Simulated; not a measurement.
Zone-centre modes in Zn$_{3}$CdSe$_{4}$

Method: DFT PBE, scalar-relativistic, plane waves, PAW. Settings: plane waves to 420 eV, k-mesh 6×6×6 (Γ-centred), Gaussian smearing 0.05 eV. No spin polarisation.

The undisturbed cell (relaxed at this level; it needn't be the usual structure):

```xyz
8
Lattice="5.8487 0.0000 0.0000 0.0000 5.8487 0.0000 0.0000 0.0000 5.8487" Properties=species:S:1:pos:R:3 pbc="T T T"
Zn    0.0000    2.9244    2.9244
Zn    2.9244    2.9244    0.0000
Zn    2.9244    0.0000    2.9244
Cd    0.0000    0.0000    0.0000
Se    4.3215    4.3215    1.5273
Se    4.3215    1.5273    4.3215
Se    1.5273    4.3215    4.3215
Se    1.5273    1.5273    1.5273
```

Harmonic modes by finite displacements of 0.02 Å, without the LO–TO term.

(1) At this geometry, is the structure stable against these modes?

(2) List the wavenumbers in cm⁻¹.

Answers

(1) Yes: no mode is imaginary beyond 10 cm⁻¹, and only the three translations lie near zero.

(2) 0, 0, 0, 54, 54, 54, 67, 67, 67, 171, 171, 171, 175, 175, 182, 184, 184, 184, 186, 186, 186, 195, 195, 195.

Cost: 1 run of about 2.3 core-minutes, on AMD EPYC 9R45 (Zen 5) (shared hosts).